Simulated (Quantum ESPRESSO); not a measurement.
# MoW (Cmmm) in Quantum ESPRESSO: notebook

The runs below take MoW through band structure, with PBEsol.

Everything below comes from runs of Quantum ESPRESSO 7.5. Logs are shortened: lines on timing, memory, paths and dates and some standing lists are left out, and cuts for length are marked.

**1. The structure**

Symmetry: Cmmm, No. 65, orthorhombic system. The conventional cell has a = 3.159 Å, b = 4.469 Å, c = 4.487 Å, α = 90.00°, β = 90.00°, γ = 90.00°. Around W (site symmetry mmm) lie 4 W at 2.74 Å and 4 Mo at 2.74 Å. Mo (site symmetry mmm) has 4 Mo at 2.74 Å and 4 W at 2.74 Å as nearest neighbours.

The cell comes from a database or a generator and needn't be the stable form of this composition.

**2. Band structure, PBEsol**

Contents of pw.in:

```
&CONTROL
  calculation = 'scf'
  prefix = 'pwscf'
  outdir = './tmp'
  pseudo_dir = './pseudo'
  tprnfor = .true.
  tstress = .true.
  disk_io = 'low'
/
&SYSTEM
  ibrav = 0
  celldm(1) = 8
  nat = 2
  ntyp = 2
  ecutwfc = 80
  nbnd = 21
  occupations = 'smearing'
  smearing = 'fd'
  degauss = 0.00367493
/
&ELECTRONS
  conv_thr = 4d-10
  electron_maxstep = 120
  mixing_beta = 0.5
/
ATOMIC_SPECIES
W    183.8400 W.upf
Mo    95.9500 Mo.upf
CELL_PARAMETERS alat
  0.3730514720449  -0.5277767409398   0.0000000000000
  0.3730514720449   0.5277767409398   0.0000000000000
  0.0000000000000   0.0000000000000   1.0598042459973
ATOMIC_POSITIONS crystal
W      0.5000000000    0.5000000000    0.5000000000
Mo     0.0000000000    0.0000000000    0.0000000000
K_POINTS automatic
10 10 6 0 0 0
```

Contents of bands.in:

```
&CONTROL
  calculation = 'bands'
  prefix = 'pwscf'
  outdir = './tmp'
  pseudo_dir = './pseudo'
  disk_io = 'low'
  verbosity = 'high'
/
&SYSTEM
  ibrav = 0
  celldm(1) = 8
  nat = 2
  ntyp = 2
  ecutwfc = 80
  nbnd = 21
  occupations = 'smearing'
  smearing = 'fd'
  degauss = 0.00367493
/
&ELECTRONS
  conv_thr = 1d-08
  electron_maxstep = 120
  mixing_beta = 0.5
  diago_full_acc = .true.
  startingwfc = 'random'
/
ATOMIC_SPECIES
W    183.8400 W.upf
Mo    95.9500 Mo.upf
CELL_PARAMETERS alat
  0.3730514720449  -0.5277767409398   0.0000000000000
  0.3730514720449   0.5277767409398   0.0000000000000
  0.0000000000000   0.0000000000000   1.0598042459973
ATOMIC_POSITIONS crystal
W      0.5000000000    0.5000000000    0.5000000000
Mo     0.0000000000    0.0000000000    0.0000000000
K_POINTS crystal
60
 0.0000000000  0.0000000000  0.0000000000 1
 0.0535577424  0.0535577424  0.0000000000 1
 0.1071154848  0.1071154848  0.0000000000 1
 0.1606732272  0.1606732272  0.0000000000 1
 0.2142309696  0.2142309696  0.0000000000 1
 0.2677887120  0.2677887120  0.0000000000 1
 0.3213464543  0.3213464543  0.0000000000 1
 0.3749041967  0.3749041967  0.0000000000 1
 0.2811781476  0.4061781476  0.0000000000 1
 0.1874520984  0.4374520984  0.0000000000 1
 0.0937260492  0.4687260492  0.0000000000 1
 0.0000000000  0.5000000000  0.0000000000 1
 0.0000000000  0.5000000000  0.1666666667 1
 0.0000000000  0.5000000000  0.3333333333 1
 0.0000000000  0.5000000000  0.5000000000 1
 0.0937260492  0.4687260492  0.5000000000 1
 0.1874520984  0.4374520984  0.5000000000 1
 0.2811781476  0.4061781476  0.5000000000 1
 0.3749041967  0.3749041967  0.5000000000 1
 0.3213464543  0.3213464543  0.5000000000 1
 0.2677887120  0.2677887120  0.5000000000 1
 0.2142309696  0.2142309696  0.5000000000 1
 0.1606732272  0.1606732272  0.5000000000 1
 0.1071154848  0.1071154848  0.5000000000 1
 0.0535577424  0.0535577424  0.5000000000 1
 0.0000000000  0.0000000000  0.5000000000 1
 0.0000000000  0.0000000000  0.3333333333 1
 0.0000000000  0.0000000000  0.1666666667 1
 0.0000000000  0.0000000000  0.0000000000 1
-0.0625000000  0.0625000000  0.0000000000 1
-0.1250000000  0.1250000000  0.0000000000 1
-0.1875000000  0.1875000000  0.0000000000 1
-0.2500000000  0.2500000000  0.0000000000 1
-0.3125000000  0.3125000000  0.0000000000 1
-0.3750000000  0.3750000000  0.0000000000 1
-0.4375000000  0.4375000000  0.0000000000 1
-0.5000000000  0.5000000000  0.0000000000 1
-0.4374520984  0.5625479016  0.0000000000 1
-0.3749041967  0.6250958033  0.0000000000 1
-0.3749041967  0.6250958033  0.1250000000 1
-0.3749041967  0.6250958033  0.2500000000 1
-0.3749041967  0.6250958033  0.3750000000 1
-0.3749041967  0.6250958033  0.5000000000 1
-0.4374520984  0.5625479016  0.5000000000 1
-0.5000000000  0.5000000000  0.5000000000 1
-0.5000000000  0.5000000000  0.3750000000 1
-0.5000000000  0.5000000000  0.2500000000 1
-0.5000000000  0.5000000000  0.1250000000 1
-0.5000000000  0.5000000000  0.0000000000 1
 0.0000000000  0.0000000000  0.5000000000 1
-0.0500000000  0.0500000000  0.5000000000 1
-0.1000000000  0.1000000000  0.5000000000 1
-0.1500000000  0.1500000000  0.5000000000 1
-0.2000000000  0.2000000000  0.5000000000 1
-0.2500000000  0.2500000000  0.5000000000 1
-0.3000000000  0.3000000000  0.5000000000 1
-0.3500000000  0.3500000000  0.5000000000 1
-0.4000000000  0.4000000000  0.5000000000 1
-0.4500000000  0.4500000000  0.5000000000 1
-0.5000000000  0.5000000000  0.5000000000 1
```

Potentials or basis: PseudoDojo 0.4.1 SR PBEsol standard.

Launch:

```bash
$ OMP_NUM_THREADS=1 mpirun -n 2 pw.x -nk 2 -in pw.in > pw.out
$ OMP_NUM_THREADS=1 mpirun -n 2 pw.x -nk 2 -in bands.in > bands.out
```

pw.out:

```text
This program is part of the open-source Quantum ESPRESSO suite
     for quantum simulation of materials; please cite
[... 6 lines left out ...]
     using ibrav=0 with symmetry is DISCOURAGED, use correct ibrav instead

     K-points division:     npool     =       2
     Subspace diagonalization in iterative solution of the eigenvalue problem:
     a serial algorithm will be used

     G-vector sticks info
     --------------------
     sticks:   dense  smooth     PW     G-vecs:    dense   smooth      PW
     Sum         637     637    205                20625    20625    3695

     Using Slab Decomposition

     bravais-lattice index     =            0
     lattice parameter (alat)  =       8.0000  a.u.
     unit-cell volume          =     213.6705 (a.u.)^3
     number of atoms/cell      =            2
     number of atomic types    =            2
     number of electrons       =        28.00
     number of Kohn-Sham states=           21
     kinetic-energy cutoff     =      80.0000  Ry
     charge density cutoff     =     320.0000  Ry
     scf convergence threshold =      4.0E-10
     mixing beta               =       0.5000
     number of iterations used =            8  plain     mixing
     Exchange-correlation= PBESOL
                           (   1   4  10   8   0   0   0)

     celldm(1)=   8.000000  celldm(2)=   0.000000  celldm(3)=   0.000000
     celldm(4)=   0.000000  celldm(5)=   0.000000  celldm(6)=   0.000000

     crystal axes: (cart. coord. in units of alat)
               a(1) = (   0.373051  -0.527777   0.000000 )
               a(2) = (   0.373051   0.527777   0.000000 )
               a(3) = (   0.000000   0.000000   1.059804 )

     reciprocal axes: (cart. coord. in units 2 pi/alat)
               b(1) = (  1.340298 -0.947370  0.000000 )
               b(2) = (  1.340298  0.947370 -0.000000 )
               b(3) = ( -0.000000  0.000000  0.943570 )

     PseudoPot. # 1 for W  read from file:
     W.upf
     Pseudo is Norm-conserving + core correction, Zval = 14.0
     Generated using ONCVPSP code by D. R. Hamann
     Using radial grid of 1396 points,  8 beta functions with:
                l(1) =   0
                l(2) =   0
                l(3) =   1
                l(4) =   1
                l(5) =   2
                l(6) =   2
                l(7) =   3
                l(8) =   3

     PseudoPot. # 2 for Mo read from file:
     Mo.upf
     Pseudo is Norm-conserving + core correction, Zval = 14.0
     Generated using ONCVPSP code by D. R. Hamann
     Using radial grid of 1640 points,  6 beta functions with:
                l(1) =   0
                l(2) =   0
                l(3) =   1
                l(4) =   1
                l(5) =   2
                l(6) =   2

     atomic species   valence    mass     pseudopotential
     W                14.00   183.84000     W ( 1.00)
     Mo               14.00    95.95000     Mo( 1.00)

      8 Sym. Ops., with inversion, found

   Cartesian axes

     site n.     atom                  positions (alat units)
         1        W      tau(   1) = (   0.3730515   0.0000000   0.5299021  )
         2        Mo     tau(   2) = (   0.0000000   0.0000000   0.0000000  )

     number of k points=   124  Fermi-Dirac smearing, width (Ry)=  0.0037

     Number of k-points >= 100: set verbosity='high' to print them.

     Dense  grid:    20625 G-vectors     FFT dimensions: (  30,  30,  50)

     Initial potential from superposition of free atoms

     starting charge      27.9982, renormalised to      28.0000
     Starting wfcs are   20 randomized atomic wfcs +    1 random wfcs

     Self-consistent Calculation

     iteration #  1     ecut=    80.00 Ry     beta= 0.50
     Davidson diagonalization with overlap
     ethr =  1.00E-02,  avg # of iterations =  3.5

     total energy              =    -292.02534748 Ry
     estimated scf accuracy    <       0.44131087 Ry

     iteration #  2     ecut=    80.00 Ry     beta= 0.50
     Davidson diagonalization with overlap
     ethr =  1.58E-03,  avg # of iterations =  2.2

     total energy              =    -291.80754518 Ry
     estimated scf accuracy    <       3.31096508 Ry

     iteration #  3     ecut=    80.00 Ry     beta= 0.50
     Davidson diagonalization with overlap
     ethr =  1.58E-03,  avg # of iterations =  2.0

     total energy              =    -292.20788061 Ry
     estimated scf accuracy    <       0.05566386 Ry

     iteration #  4     ecut=    80.00 Ry     beta= 0.50
     Davidson diagonalization with overlap
     ethr =  1.99E-04,  avg # of iterations =  1.6

     total energy              =    -292.21332948 Ry
     estimated scf accuracy    <       0.00091765 Ry

     iteration #  5     ecut=    80.00 Ry     beta= 0.50
     Davidson diagonalization with overlap
     c_bands:  1 eigenvalues not converged
     c_bands:  1 eigenvalues not converged
     ethr =  3.28E-06,  avg # of iterations =  5.5

     total energy              =    -292.21355136 Ry
     estimated scf accuracy    <       0.00010432 Ry

     iteration #  6     ecut=    80.00 Ry     beta= 0.50
     Davidson diagonalization with overlap
     ethr =  3.73E-07,  avg # of iterations =  2.2

     total energy              =    -292.21356936 Ry
     estimated scf accuracy    <       0.00000802 Ry

     iteration #  7     ecut=    80.00 Ry     beta= 0.50
     Davidson diagonalization with overlap
     ethr =  2.86E-08,  avg # of iterations =  2.1

     total energy              =    -292.21357141 Ry
     estimated scf accuracy    <       0.00000149 Ry

     iteration #  8     ecut=    80.00 Ry     beta= 0.50
     Davidson diagonalization with overlap
     ethr =  5.33E-09,  avg # of iterations =  1.5

     total energy              =    -292.21357161 Ry
     estimated scf accuracy    <       0.00000006 Ry

     iteration #  9     ecut=    80.00 Ry     beta= 0.50
     Davidson diagonalization with overlap
     ethr =  2.11E-10,  avg # of iterations =  3.2

     total energy              =    -292.21357163 Ry
     estimated scf accuracy    <       0.00000001 Ry

     iteration # 10     ecut=    80.00 Ry     beta= 0.50
     Davidson diagonalization with overlap
     ethr =  3.59E-11,  avg # of iterations =  2.0

     total energy              =    -292.21357163 Ry
     estimated scf accuracy    <          8.0E-10 Ry

     iteration # 11     ecut=    80.00 Ry     beta= 0.50
     Davidson diagonalization with overlap
     ethr =  2.84E-12,  avg # of iterations =  2.2

     End of self-consistent calculation

     Number of k-points >= 100: set verbosity='high' to print the bands.

     the Fermi energy is    21.7012 ev

!    total energy              =    -292.21357163 Ry
     estimated scf accuracy    <          7.3E-11 Ry
     smearing contrib. (-TS)   =      -0.00083790 Ry
     internal energy E=F+TS    =    -292.21273373 Ry

     The total energy is F=E-TS. E is the sum of the following terms:
     one-electron contribution =     -34.05552331 Ry
     hartree contribution      =      33.87913712 Ry
     xc contribution           =     -53.41259152 Ry
     ewald contribution        =    -238.62375603 Ry

     convergence has been achieved in  11 iterations

     Forces acting on atoms (cartesian axes, Ry/au):

     atom    1 type  1   force =     0.00000000    0.00000000    0.00000000
     atom    2 type  2   force =     0.00000000    0.00000000    0.00000000

     Total force =     0.000000     Total SCF correction =     0.000000

     Computing stress (Cartesian axis) and pressure

          total   stress  (Ry/bohr**3)                   (kbar)     P=      -53.95
  -0.00030130  -0.00000000   0.00000000          -44.32       -0.00        0.00
  -0.00000000  -0.00036839   0.00000000           -0.00      -54.19        0.00
   0.00000000   0.00000000  -0.00043055            0.00        0.00      -63.34

=------------------------------------------------------------------------------=
   JOB DONE.
=------------------------------------------------------------------------------=
```

Run time: 2.6 min. Hardware: 2 MPI ranks of Intel Xeon at 2.50GHz (Skylake/Cascade Lake), shared host; peak memory 0.24 GiB.

Results:

```
Free energy            : -3975.7682 eV
Pressure               : -5.4 GPa
Band gap on the k mesh : none (metal or under the smearing width)
```

Levels at the corners of the path, in eV from the Fermi level:
| point | band 10 | band 11 | band 12 | band 13 | band 14 | band 15 | band 16 | band 17 | band 18 | band 19 |
| --- | --- | --- | --- | --- | --- | --- | --- | --- | --- | --- |
| Γ | -5.67 | -3.50 | -1.37 | -1.36 | -1.29 | 1.05 | 1.55 | 1.71 | 2.18 | 2.86 |
| X | -4.64 | -4.49 | -3.48 | -0.85 | 1.71 | 1.71 | 2.18 | 2.66 | 3.33 | 5.54 |
| S | -4.12 | -3.18 | -3.10 | -2.09 | -1.92 | 1.18 | 1.89 | 2.35 | 3.13 | 5.87 |
| R | -5.54 | -3.54 | -3.49 | 0.92 | 1.26 | 1.56 | 1.91 | 2.57 | 2.97 | 4.97 |
| A | -3.38 | -3.27 | -3.27 | -3.25 | -2.97 | 2.31 | 2.34 | 2.62 | 2.71 | 8.54 |
| Z | -5.50 | -2.57 | -2.55 | -1.85 | -1.71 | 0.94 | 1.01 | 1.63 | 1.64 | 1.69 |
| Γ | -5.67 | -3.50 | -1.37 | -1.36 | -1.29 | 1.05 | 1.55 | 1.71 | 2.18 | 2.86 |
| Y | -5.65 | -5.59 | -3.47 | 1.10 | 1.78 | 2.57 | 4.14 | 4.45 | 4.48 | 5.81 |
| X1 | -4.64 | -4.49 | -3.48 | -0.85 | 1.71 | 1.71 | 2.18 | 2.66 | 3.33 | 5.54 |
| A1 | -3.38 | -3.27 | -3.27 | -3.25 | -2.97 | 2.31 | 2.34 | 2.62 | 2.71 | 8.54 |
| T | -4.50 | -3.57 | -3.50 | -0.91 | -0.57 | 0.12 | 0.25 | 4.24 | 5.68 | 6.81 |
| Y | -5.65 | -5.59 | -3.47 | 1.10 | 1.78 | 2.57 | 4.14 | 4.45 | 4.48 | 5.81 |
| Z | -5.50 | -2.57 | -2.55 | -1.85 | -1.71 | 0.94 | 1.01 | 1.63 | 1.64 | 1.69 |
| T | -4.50 | -3.57 | -3.50 | -0.91 | -0.57 | 0.12 | 0.25 | 4.24 | 5.68 | 6.81 |

Caveat: some levels on the path didn't converge; spin-orbit coupling is left out, which moves the levels of the heavy elements.

**3. Band structure, PBEsol, spin-orbit coupling, no magnetisation**

pw.in: that of step 2 with these lines changed.

```diff
@@ -15,3 +15,3 @@
   ecutwfc = 80
-  nbnd = 21
+  nbnd = 42
   occupations = 'smearing'
@@ -19,2 +19,4 @@
   degauss = 0.00367493
+  noncolin = .true.
+  lspinorb = .true.
 /
```

bands.in: that of step 2 with these lines changed.

```diff
@@ -14,3 +14,3 @@
   ecutwfc = 80
-  nbnd = 21
+  nbnd = 42
   occupations = 'smearing'
@@ -18,2 +18,4 @@
   degauss = 0.00367493
+  noncolin = .true.
+  lspinorb = .true.
 /
```

Potentials or basis: PseudoDojo 0.4 FR PBEsol standard.

Launch:

```bash
$ OMP_NUM_THREADS=1 mpirun -n 2 pw.x -nk 2 -in pw.in > pw.out
$ OMP_NUM_THREADS=1 mpirun -n 2 pw.x -nk 2 -in bands.in > bands.out
```

Wall time 13 min (2 MPI ranks of Intel Xeon at 2.50GHz (Skylake/Cascade Lake), shared host); peak memory 0.64 GiB.

Results (log left out):

- Free energy: -3979.6712 eV
- Pressure: -4.8 GPa
- Band gap on the k mesh: none (metal or under the smearing width)

Stress tensor (GPa, compression positive):
```
-3.99  0.00  0.00
 0.00 -4.72  0.00
 0.00  0.00 -5.59
```

Levels at the corners of the path, in eV from the Fermi level:
```csv
point,band 25,band 26,band 27,band 28,band 29,band 30,band 31,band 32
Γ,-1.42,-1.42,-1.13,-1.13,1.00,1.00,1.56,1.56
X,-0.89,-0.89,1.47,1.47,1.89,1.89,2.21,2.21
S,-2.08,-2.08,-1.91,-1.91,1.18,1.18,1.91,1.91
R,0.68,0.68,1.41,1.41,1.56,1.56,1.91,1.91
A,-3.18,-3.18,-2.94,-2.94,2.23,2.23,2.40,2.40
Z,-1.86,-1.86,-1.72,-1.72,0.94,0.94,1.03,1.03
Γ,-1.42,-1.42,-1.13,-1.13,1.00,1.00,1.56,1.56
Y,1.01,1.01,1.78,1.78,2.59,2.59,4.12,4.12
X1,-0.89,-0.89,1.47,1.47,1.89,1.89,2.21,2.21
A1,-3.18,-3.18,-2.94,-2.94,2.23,2.23,2.40,2.40
T,-0.94,-0.94,-0.61,-0.61,0.13,0.13,0.35,0.35
Y,1.01,1.01,1.78,1.78,2.59,2.59,4.12,4.12
Z,-1.86,-1.86,-1.72,-1.72,0.94,0.94,1.03,1.03
T,-0.94,-0.94,-0.61,-0.61,0.13,0.13,0.35,0.35
```
